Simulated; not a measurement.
## HfTi under changes of volume

One of the cells (19.917 Å³/atom); the others are scaled copies at fixed shape and fractional positions:

```
CELL_PARAMETERS angstrom
3.08615 0.00000 0.00000
-1.54307 2.67268 0.00000
0.00000 0.00000 4.82926
ATOMIC_POSITIONS crystal
Hf 0.66667 0.33333 0.50000
Ti 0.33333 0.66667 0.00000
```

The cell comes from a database or a generator and needn't be the stable form of this composition.

```yaml
Program: an electronic-structure code
Functional: PBE
Potentials_or_basis: built-in PAW
Cutoff: "420 eV (not typed: the program's choice for these potentials)"
k_mesh: 10 × 10 × 6
Occupations: fermi-dirac, width 0.05 eV
Spin: no spin polarisation
```

```csv
volume (Å³/atom),energy over the lowest point (meV/atom),pressure (GPa)
18.722,33.62,8.5
19.120,16.17,5.8
19.518,5.16,3.3
19.917,0.00,1.0
20.315,0.21,-1.1
20.713,5.33,-3.0
21.112,?,?
```

What does the run at 21.112 Å³/atom give?

Energy over the lowest point 15.00 meV/atom; pressure -4.7 GPa.

Worked out: A Birch-Murnaghan fit of order 3 (a polynomial in V^(-2/3)) to the other rows has its minimum at 20.10 Å³/atom with B0 = V·E''(V) = 104 GPa and B' = 3.6 at fixed shape and positions, which overstates the stiffness. It gives 14.95 meV/atom at 21.112 Å³/atom, against the run's 15.00, and -dE/dV = -4.7 GPa, against -4.7.

Energies are extrapolated to zero smearing.

Cost: 7 timed runs behind this (PBE single point; inputs of 2 atoms) took 2.9 to 4.3 s of wall time each (median 3.9 s), on 2 threads of Intel Xeon at 2.7 GHz. Launch command: `dft run input.yaml --threads 2 --pin off --max-ram 5120MiB --backend cpu --events-out ev --progress --plain --runs-dir out`. The hosts were shared, so the times are rough. The program was a development build.
